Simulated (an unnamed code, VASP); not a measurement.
MgZnO2 in VASP and in the unnamed code

Contents of INCAR:

```
SYSTEM = MgZnO2
  PREC = Accurate
  ENCUT = 520
  EDIFF = 1E-7
  ISMEAR = -1
  SIGMA = 0.05
  LREAL = .False.
  LASPH = .True.
  NELM = 60
  ALGO = Normal
  ISIF = 2
  LWAVE = .False.
  LCHARG = .False.
  GGA = PE
  NBANDS = 21
```

The input KPOINTS:

```
regular mesh
0
Gamma
  9 9 5
  0 0 0
```

POSCAR

```
MgZnO2
1.0
    3.2382189873      0.0000000000      0.0000000000
   -1.6191094936      2.8043799060      0.0000000000
    0.0000000000      0.0000000000      5.1027619989
Zn Mg O
1 1 2
Direct
    0.6666666667      0.3333333333      0.0031840000
    0.3333333333      0.6666666667      0.4967400000
    0.6666666667      0.3333333333      0.3893440000
    0.3333333333      0.6666666667      0.8827320000
```

The input input.yaml:

```yaml
crystal:
  lattice:
    - [3.2382189873, 0.0, 0.0]
    - [-1.6191094936, 2.804379906, 0.0]
    - [0.0, 0.0, 5.1027619989]
  atoms:
    - { symbol: Zn, position: [0.6666666667, 0.3333333333, 0.003184] }
    - { symbol: Mg, position: [0.3333333333, 0.6666666667, 0.49674] }
    - { symbol: O, position: [0.6666666667, 0.3333333333, 0.389344] }
    - { symbol: O, position: [0.3333333333, 0.6666666667, 0.882732] }
hamiltonian:
  xc: pbe
  pseudopotentials: { kind: paw }
kpoints:
  mp_grid: { grid: [9, 9, 5] }
scf:
  occupations: { method: fermi_dirac, width: 0.05 }
output:
  forces: true
  stress: true
  eigenvalues: true
  write_density: true
  write_potential: true
  elf: true
  volumetric_format: npy
```

Change from the starting cell: volume scaled by 0.94.

Alike in both runs: task single point; functional PBE; k mesh 9 × 9 × 5; occupations fermi-dirac, width 0.05 eV; no spin polarisation.

|  | VASP | unnamed code |
| --- | --- | --- |
| version | VASP 6.6.1 | unnamed code |
| potentials or method | VASP PAW PBE potentials, release 64 (Zn, Mg, O) | unnamed-code PAW |
| plane-wave cutoff (eV) | 520 | 420 |
| valence electrons in the cell | 26 | 34 |

|  | VASP | unnamed code | unnamed code less VASP |
| --- | --- | --- | --- |
| gap on the k mesh at the Fermi level (eV) | 1.85 | 1.87 | +0.016 |
| least direct gap on the mesh (eV) | 1.85 | 1.87 | +0.016 |
| pressure (GPa) | 8.1 | 7.7 | -0.38 |
| largest component of the traceless stress (GPa) | 0.35 | 0.36 | +0.011 |
| rms of the force components (eV/Å) | 0.051 | 0.022 | -0.0286 |

Atom by atom the forces differ by 0.029 eV/Å (rms over components). The two sets of potentials don't hold the same shells in valence.

Caveats: odd divisions of the mesh miss points on the zone boundary, where band edges often lie, so the gap on the mesh can be too wide (unnamed code); the pressure holds a Pulay correction of +0.6 GPa for the finite cutoff (unnamed code).

Cost of the runs:

- unnamed code: 1.6 s of wall time on 2 threads of an Intel Xeon 6975P-C (Granite Rapids), started by `dft run input.yaml --threads 2 --pin off --max-ram 5120MiB --backend cpu --events-out ev --progress --plain --runs-dir out`.

Each run was timed once on a shared host, so it is rough. A time includes anything else that the run computed. The unnamed code was a development build. These times show the scale of the cost.
